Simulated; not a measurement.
Input and command of a calculation (plane waves; scalar-relativistic PAW potentials unless the input names others):

```yaml
crystal:
  lattice:
    - [0.0, 0.0, -2.7591133678]
    - [-2.9510604865, 0.0, 0.0]
    - [0.0, 16.3042419459, 0.0]
  atoms:
    - { symbol: Cu, position: [0.5, 0.5, 0.045249888] }
    - { symbol: Cu, position: [0.0, 0.0, 0.6787483197] }
    - { symbol: Cu, position: [0.5, 0.5, 0.2262494399] }
    - { symbol: Cu, position: [0.0, 0.0, 0.1357496639] }
    - { symbol: Cu, position: [0.5, 0.5, 0.4072489918] }
    - { symbol: Cu, position: [0.0, 0.0, 0.3167492158] }
    - { symbol: Cu, position: [0.5, 0.5, 0.5882485437] }
    - { symbol: Cu, position: [0.0, 0.0, 0.4977487678] }
basis:
  ecutwfc: 420
  ecutrho_ratio: 1
kpoints:
  mp_grid: { grid: [21, 20, 5] }
hamiltonian:
  xc: pbe
scf:
  occupations: { method: gaussian, width: 0.15 }
  max_iter: 60
output:
  forces: true
  eigenvalues: true
  stress: true
```

```bash
dft run input.yaml --threads 2 --pin off --max-ram 5120MiB --backend cpu --events-out ev --progress --plain --runs-dir out
```

Abridged log:
```
Basis set: ecut = 420 eV, 2583 PW (Γ), exchange–correlation on 32×32×180 points (8 copies of the dense FFT grid, shifted against one another)
Bands: 92, of which v1, the nominal top of the filled ones, is band 76 counted from 1 (75 counted from 0)
Symmetry: 8 space group operations
k-points: 363 of 2100
SCF iter   1: F=—  HF=-53019.287354 eV  |F-HF|=—  |Δ(HF+E_count)|=         —  Δρ=2.36e-2  dr2=4.51e-1  ethr=1.77e-3  ⟨swp⟩=5.2  Hψ=116861  notcnv=0  defer=972
SCF iter   2: F=—  HF=-53020.125172 eV  |F-HF|=—  |Δ(HF+E_count)|=   8.38e-1  Δρ=7.24e-2  dr2=3.87e0  ethr=2.97e-4  ⟨swp⟩=2.4  Hψ=69281  notcnv=0  defer=3280  recentre
SCF iter   3: F=—  HF=-53019.205876 eV  |F-HF|=—  |Δ(HF+E_count)|=   9.19e-1  Δρ=6.43e-3  dr2=3.51e-2  ethr=2.97e-4  ⟨swp⟩=2.1  Hψ=67430  notcnv=0  defer=2917
SCF iter   4: F=—  HF=-53019.200631 eV  |F-HF|=—  |Δ(HF+E_count)|=   5.24e-3  Δρ=3.68e-3  dr2=1.17e-2  ethr=2.31e-5  ⟨swp⟩=2.0  Hψ=49846  notcnv=0  defer=3208
SCF iter   5: F=—  HF=-53019.198543 eV  |F-HF|=—  |Δ(HF+E_count)|=   2.09e-3  Δρ=3.06e-4  dr2=1.94e-4  ethr=7.72e-6  ⟨swp⟩=2.0  Hψ=44679  notcnv=0  defer=3208
SCF iter   6: F=—  HF=-53019.198636 eV  |F-HF|=—  |Δ(HF+E_count)|=   9.33e-5  Δρ=4.67e-4  dr2=1.87e-4  ethr=1.28e-7  ⟨swp⟩=2.3  Hψ=49376  notcnv=0  defer=3208
SCF iter   7: F=—  HF=-53019.198617 eV  |F-HF|=—  |Δ(HF+E_count)|=   1.94e-5  Δρ=1.34e-4  dr2=1.52e-5  ethr=1.23e-7  ⟨swp⟩=2.0  Hψ=45319  notcnv=0  defer=3208
SCF iter   8: F=—  HF=-53019.200529 eV  |F-HF|=—  |Δ(HF+E_count)|=   1.91e-3  Δρ=6.90e-5  dr2=5.82e-6  ethr=9.98e-9  ⟨swp⟩=3.0  Hψ=71635  notcnv=0  defer=3208
SCF iter   9: F=—  HF=-53019.200530 eV  |F-HF|=—  |Δ(HF+E_count)|=   5.79e-7  Δρ=3.09e-5  dr2=1.41e-6  ethr=3.83e-9  ⟨swp⟩=2.0  Hψ=43734  notcnv=0  defer=3210
SCF iter  10: F=—  HF=-53019.200531 eV  |F-HF|=—  |Δ(HF+E_count)|=   1.53e-6  Δρ=2.61e-5  dr2=6.96e-7  ethr=9.25e-10  ⟨swp⟩=2.0  Hψ=47641  notcnv=0  defer=3210
SCF iter  11: F=-53019.200531 eV  HF=-53019.200531 eV  |F-HF|=5.79e-8  |Δ(HF+E_count)|=   3.58e-8  Δρ=5.43e-6  dr2=8.42e-8  ethr=6.58e-11  ⟨swp⟩=9.6  Hψ=174329  notcnv=0
SCF 1 converged in 11 iterations: F = -53019.200531 eV  dr2 = 8.42e-8
SCF converged after 11 iterations
Free energy (F): -53019.200531 eV
Harris-Foulkes:  -53019.200531 eV  (|F-HF|=5.79e-8)
Internal energy: -53019.170076 eV  (E = F + TS)
E sigma→0 (E₀):  -53019.185304 eV
Entropy (-TS):   -0.030455 eV (-3.807 meV/atom)
Fermi energy:    10.723558 eV
--- Forces (eV/Å), atoms counted from 1 ---
  atom   1  Cu     0.00000000    -2.28282726     0.00000000
  atom   2  Cu     0.00000000     2.28282726     0.00000000
  atom   3  Cu     0.00000000    -0.62504154     0.00000000
  atom   4  Cu     0.00000000    -2.28034807     0.00000000
  atom   5  Cu     0.00000000     0.89183885     0.00000000
  atom   6  Cu     0.00000000    -0.89183885     0.00000000
  atom   7  Cu     0.00000000     2.28034807     0.00000000
  atom   8  Cu     0.00000000     0.62504154     0.00000000
--- Stress (GPa, compression-positive) ---
       88.249078       0.000000       0.000000
        0.000000      90.691552       0.000000
        0.000000       0.000000      64.835117
  P = ⅓ Tr σ = 81.2586 GPa (812.586 kbar)
```

Problem. What is wrong with this input?

Solution. The fault is a density cutoff too low for products of the waves, which reach up to 4 times the waves' cutoff (basis.ecutrho_ratio: not typed → 1, the first being the value of the sound run). Setting it back cures it. The log, from which this was withheld above, says: «Warning: basis.ecutrho_ratio = 1 (ecutrho = 420 eV) is below the records' recommended 1680 eV» «settings of this run that can trade accuracy for cost: basis.ecutrho_ratio < 4. Do not mix this run's numbers with those of runs without the same settings; the input reference describes each key» The run converged all the same, with an energy at zero smearing 2.5 eV/atom below the reference's, pressure 81.26 GPa, largest force 2.283 eV/Å, no gap on the mesh, so convergence alone doesn't show that an input is right. A reference run from the same start on usual settings converged with pressure -2.26 GPa, largest force 0.223 eV/Å, no gap on the mesh.

It took 73 s on 2 threads of AMD EPYC 9R45 96-Core Processor (Zen 5) (shared host), peak memory 3.1 GiB.